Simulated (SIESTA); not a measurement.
# FeS2 (Marcasite) (Pnnm) in SIESTA: reference runs, part 2 of 2

SIESTA 5.4.2. Earlier steps stand in the parts before.

### 6 Single point, PBEsol, collinear spin, ferromagnetic start, 13.71 Å³/atom

The input, FeS2.fdf:

```
SystemName                      Marcasite
SystemLabel                     FeS2
NumberOfSpecies                 2
NumberOfAtoms                   6
%block ChemicalSpeciesLabel
  1  26 Fe
  2  16 S
%endblock ChemicalSpeciesLabel

LatticeConstant                 1.0 Ang
%block LatticeVectors
     4.4694048304     0.0000000000     0.0000000000
     0.0000000000     5.4256964045     0.0000000000
     0.0000000000     0.0000000000     3.3923185312
%endblock LatticeVectors
AtomicCoordinatesFormat         Fractional
%block AtomicCoordinatesAndAtomicSpecies
     0.5000000000     0.5000000000     0.5000000000  1  Fe
     0.0000000000     0.0000000000     0.0000000000  1  Fe
     0.7030000000     0.1250000000     0.5000000000  2  S
     0.7970000000     0.6250000000     0.0000000000  2  S
     0.2970000000     0.8750000000     0.5000000000  2  S
     0.2030000000     0.3750000000     0.0000000000  2  S
%endblock AtomicCoordinatesAndAtomicSpecies

%block kgrid.MonkhorstPack
    6   0   0  0.0
    0   5   0  0.0
    0   0   8  0.0
%endblock kgrid.MonkhorstPack
XC.Functional                   GGA
XC.Authors                      PBEsol
PAO.BasisSize                   DZP
PAO.EnergyShift                 0.003 Ry
Mesh.Cutoff                     800 Ry
Spin                            polarized
%block DM.InitSpin
    1   3.000
    2   3.000
    3   0.000
    4   0.000
    5   0.000
    6   0.000
%endblock DM.InitSpin
OccupationFunction              FD
ElectronicTemperature           0.05 eV
MaxSCFIterations                200
SCF.MustConverge                false
SCF.Mixer.Method                Pulay
SCF.Mixer.Weight                0.1
SCF.Mixer.History               10
SCF.DM.Tolerance                5.0e-05
SCF.H.Tolerance                 1.0e-03 eV
WriteForces                     true
Charge.Mulliken                 end
%block PAO.Basis
  Fe 5
  n=3 0 2
    2.625 0.000
  n=4 0 2
    7.520 0.000
  n=3 1 2
    2.943 0.000
  n=4 1 1
    7.520
  n=3 2 2
    4.859 0.000
%endblock PAO.Basis
```

Potentials or basis: PseudoDojo 0.4 standard (PBEsol files), DZP (energy shift 0.003 Ry; two zetas on semicore shells).

Command:

```sh
$ siesta < FeS2.fdf > FeS2.out 2>&1
```

Results (log left out):

- Free energy: -8016.3165 eV
- Pressure: -6.6 GPa
- Largest force: 0.392 eV/Å
- Band gap on the k mesh: 0.75 eV, indirect (least direct gap 0.97 eV)
- Net moment: 0.00 μB per cell

Caveat: the starting moments collapsed, and a magnetic state may lie lower; short orbitals over semicore shells can move pressures by several GPa; an odd mesh through Γ misses points on the zone boundary, where band edges often lie; the basis of atomic orbitals isn't converged, which shifts pressures, moduli and gaps.

### 7 Single point, PBEsol, collinear spin, ferromagnetic start, 13.98 Å³/atom

Edit FeS2.fdf of step 6 so:

```diff
@@ -11,5 +11,5 @@
 %block LatticeVectors
-     4.4694048304     0.0000000000     0.0000000000
-     0.0000000000     5.4256964045     0.0000000000
-     0.0000000000     0.0000000000     3.3923185312
+     4.4984277530     0.0000000000     0.0000000000
+     0.0000000000     5.4609291866     0.0000000000
+     0.0000000000     0.0000000000     3.4143471909
 %endblock LatticeVectors
```

Command:

```sh
$ siesta < FeS2.fdf > FeS2.out 2>&1
```

The run converged. Its results:

```yaml
Free_energy: -8016.2369 eV
Pressure: -9.2 GPa
Largest_force: 0.415 eV/Å
Band_gap_on_the_k_mesh: 0.70 eV, indirect (least direct gap 0.90 eV)
Net_moment: 0.00 μB per cell
```

Caveat: the starting moments collapsed, and a magnetic state may lie lower; short orbitals over semicore shells can move pressures by several GPa; an odd mesh through Γ misses points on the zone boundary, where band edges often lie; the basis of atomic orbitals isn't converged, which shifts pressures, moduli and gaps.

### 8 Single point, PBEsol, collinear spin, ferromagnetic start, 14.25 Å³/atom

Edit FeS2.fdf of step 7 so:

```diff
@@ -11,5 +11,5 @@
 %block LatticeVectors
-     4.4984277530     0.0000000000     0.0000000000
-     0.0000000000     5.4609291866     0.0000000000
-     0.0000000000     0.0000000000     3.4143471909
+     4.5270809316     0.0000000000     0.0000000000
+     0.0000000000     5.4957131129     0.0000000000
+     0.0000000000     0.0000000000     3.4360952116
 %endblock LatticeVectors
```

Potentials or basis: PseudoDojo 0.4 standard (PBEsol files), DZP (energy shift 0.003 Ry; two zetas on semicore shells).

Command:

```sh
$ siesta < FeS2.fdf > FeS2.out 2>&1
```

FeS2.out:

```text
Version         : 5.4.2

[... 6 lines left out ...]
 NOTE: Please see the manual for full details and compatibility measures.

reinit: Reading from standard input
reinit: Dumping input in INPUT_TMP.78087
************************** Dump of input data file ****************************
SystemName                      Marcasite
SystemLabel                     FeS2
NumberOfSpecies                 2
NumberOfAtoms                   6
%block ChemicalSpeciesLabel
  1  26 Fe
  2  16 S
%endblock ChemicalSpeciesLabel
LatticeConstant                 1.0 Ang
%block LatticeVectors
     4.5270809316     0.0000000000     0.0000000000
     0.0000000000     5.4957131129     0.0000000000
     0.0000000000     0.0000000000     3.4360952116
%endblock LatticeVectors
AtomicCoordinatesFormat         Fractional
%block AtomicCoordinatesAndAtomicSpecies
     0.5000000000     0.5000000000     0.5000000000  1  Fe
     0.0000000000     0.0000000000     0.0000000000  1  Fe
     0.7030000000     0.1250000000     0.5000000000  2  S
     0.7970000000     0.6250000000     0.0000000000  2  S
     0.2970000000     0.8750000000     0.5000000000  2  S
[... 816 lines left out ...]

mulliken: Spin DOWN

Species: Fe
Atom  Qatom  Qorb
               3s      3s      4s      4s      3py     3pz     3px     3py
               3pz     3px     4py     4pz     4px     3dxy    3dyz    3dz2
               3dxz    3dx2-y2 3dxy    3dyz    3dz2    3dxz    3dx2-y2
   1  7.976   0.973   0.020   0.079   0.020   0.987   0.988   0.986   0.020
              0.020   0.020   0.154   0.151   0.154   0.778   0.848   0.923

              0.575   0.792  -0.102  -0.117  -0.123  -0.072  -0.098
   2  7.976   0.973   0.020   0.079   0.020   0.987   0.988   0.986   0.020
              0.020   0.020   0.154   0.151   0.154   0.778   0.848   0.923

              0.575   0.792  -0.102  -0.117  -0.123  -0.072  -0.098

Species: S
Atom  Qatom  Qorb
               3s      3s      3py     3pz     3px     3py     3pz     3px
               3Pdxy   3Pdyz   3Pdz2   3Pdxz   3Pdx2-y2
   3  3.012   0.817   0.054   0.593   0.660   0.558   0.050   0.049   0.049
              0.049   0.035   0.034   0.029   0.034
   4  3.012   0.817   0.054   0.593   0.660   0.558   0.050   0.049   0.049
              0.049   0.035   0.034   0.029   0.034
   5  3.012   0.817   0.054   0.593   0.660   0.558   0.050   0.049   0.049
              0.049   0.035   0.034   0.029   0.034
   6  3.012   0.817   0.054   0.593   0.660   0.558   0.050   0.049   0.049
              0.049   0.035   0.034   0.029   0.034

mulliken: Qtot =       28.000

Mulliken Atomic Populations:
Atom #   charge [q] valence [e]      Sz [e]  Species
     1     0.048219   15.951781    0.000139  Fe
     2     0.048214   15.951786    0.000140  Fe
     3    -0.024108    6.024108   -0.000070  S
     4    -0.024108    6.024108   -0.000070  S
     5    -0.024108    6.024108   -0.000070  S
     6    -0.024108    6.024108   -0.000070  S
 Total     0.000000                0.000000

Job completed
```

What came out:

```yaml
Free_energy: -8016.1319 eV
Pressure: -11.6 GPa
Largest_force: 0.435 eV/Å
Band_gap_on_the_k_mesh: 0.65 eV, indirect (least direct gap 0.84 eV)
Net_moment: 0.00 μB per cell
```

Caveat: the starting moments collapsed, and a magnetic state may lie lower; short orbitals over semicore shells can move pressures by several GPa; an odd mesh through Γ misses points on the zone boundary, where band edges often lie; the basis of atomic orbitals isn't converged, which shifts pressures, moduli and gaps.

### 9 Equation of state, PBEsol, collinear spin, ferromagnetic start

Potentials or basis: PseudoDojo 0.4 standard (PBEsol files), DZP (energy shift 0.003 Ry; two zetas on semicore shells).

No new run: the results of the series are fitted here.

What came out:

```
Equilibrium volume                        : 13.16 Å³/atom
Bulk modulus at fixed shape and positions : 174 GPa
Pressure derivative of the bulk modulus   : 4.6
```

Energy against volume, from the lowest point:
```tsv
volume (Å³/atom)	energy (meV/atom)
12.635	12.08
12.904	2.72
13.173	0.00
13.442	3.22
13.710	11.77
13.979	25.04
14.248	42.54
```

Caveat: short orbitals over semicore shells can move pressures by several GPa; the cell was scaled at fixed shape and fractional positions, which overstates the stiffness of a crystal with free parameters, most of all of layers and chains; the basis of atomic orbitals isn't converged, which shifts pressures, moduli and gaps.
